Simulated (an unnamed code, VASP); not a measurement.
This is a calculation of TiNi for the unnamed code.

input.yaml

```yaml
crystal:
  lattice:
    - [2.8447263035, 0.0, 0.0]
    - [0.0, 4.0507040078, 0.0]
    - [-0.6358631548, 0.0, 4.5602011153]
  atoms:
    - { symbol: Ni, position: [0.0387, 0.75, 0.1748], spin: 1.0 }
    - { symbol: Ni, position: [0.9613, 0.25, 0.8252], spin: 1.0 }
    - { symbol: Ti, position: [0.5887, 0.25, 0.2816], spin: 1.0 }
    - { symbol: Ti, position: [0.4113, 0.75, 0.7184], spin: 1.0 }
hamiltonian:
  xc: pbe
  pseudopotentials: { kind: paw }
magnetization:
  spin_polarized: true
kpoints:
  mp_grid: { grid: [9, 7, 6] }
scf:
  occupations: { method: fermi_dirac, width: 0.05 }
output:
  forces: true
  stress: true
  eigenvalues: true
```

Potentials or basis: unnamed-code PAW.

Run with:

```bash
$ dft run input.yaml --threads 2 --pin off --max-ram 5120MiB --backend cpu --events-out ev --progress --plain --runs-dir out
```

**Question.** Translate it to VASP 6.6.1. Potentials there: VASP PAW PBE potentials, release 64 (Ni, Ti_sv).

**Answer.** As run (the cutoff follows the program's own potentials):

Contents of INCAR:

```
SYSTEM = TiNi
PREC = Accurate ; ENCUT = 520
EDIFF = 1E-7 ; ISMEAR = -1
SIGMA = 0.05 ; LREAL = .FALSE.
LASPH = .TRUE. ; NELM = 100
ALGO = Normal ; ISIF = 2
LWAVE = .FALSE. ; LCHARG = .FALSE.
ISPIN = 2 ; MAGMOM = 1 1 1 1
LORBIT = 11 ; LMAXMIX = 4
GGA = PE ; NBANDS = 34
```

KPOINTS

```
Automatic mesh
0
G
  9 7 6
  0 0 0
```

Contents of POSCAR:

```
TiNi
1.0
    2.8447263035      0.0000000000      0.0000000000
    0.0000000000      4.0507040078      0.0000000000
   -0.6358631548      0.0000000000      4.5602011153
Ni Ti
2 2
Direct
    0.0387000000      0.7500000000      0.1748000000
    0.9613000000      0.2500000000      0.8252000000
    0.5887000000      0.2500000000      0.2816000000
    0.4113000000      0.7500000000      0.7184000000
```

Potentials or basis: VASP PAW PBE potentials, release 64 (Ni, Ti_sv).

Command:

```bash
$ cat potpaw_PBE.64/Ni/POTCAR potpaw_PBE.64/Ti_sv/POTCAR > POTCAR
$ mpirun -np 1 vasp_std > vasp.out
```

Both were run:

|  | VASP | unnamed code | unnamed code less VASP |
| --- | --- | --- | --- |
| gap on the k mesh at the Fermi level (eV) | none | none | - |
| pressure (GPa) | 7.8 | 8.1 | +0.24 |
| largest component of the traceless stress (GPa) | 0.82 | 0.82 | +0.001 |
| rms of the force components (eV/Å) | 0.114 | 0.116 | +0.0016 |
| net moment per atom (μB) | 0.00 | 0.00 | 0.000 |

Atom by atom the forces differ by 0.005 eV/Å (rms over components). A gap of «none» marks a metal or a gap that the smearing closes. The two sets of potentials don't hold the same shells in valence.

Caveats: the starting moments weren't kept (unnamed code).

Run times:

- unnamed code: 9.3 s of wall time on 2 threads of an Intel Xeon Platinum 8581C (Emerald Rapids), started by `dft run input.yaml --threads 2 --pin off --max-ram 5120MiB --backend cpu --events-out ev --progress --plain --runs-dir out`.

Each time is that of a single run on a host shared with other jobs, which can slow it. A run may also have computed things that aren't shown. The unnamed code was a development build. These times show the scale of the cost.
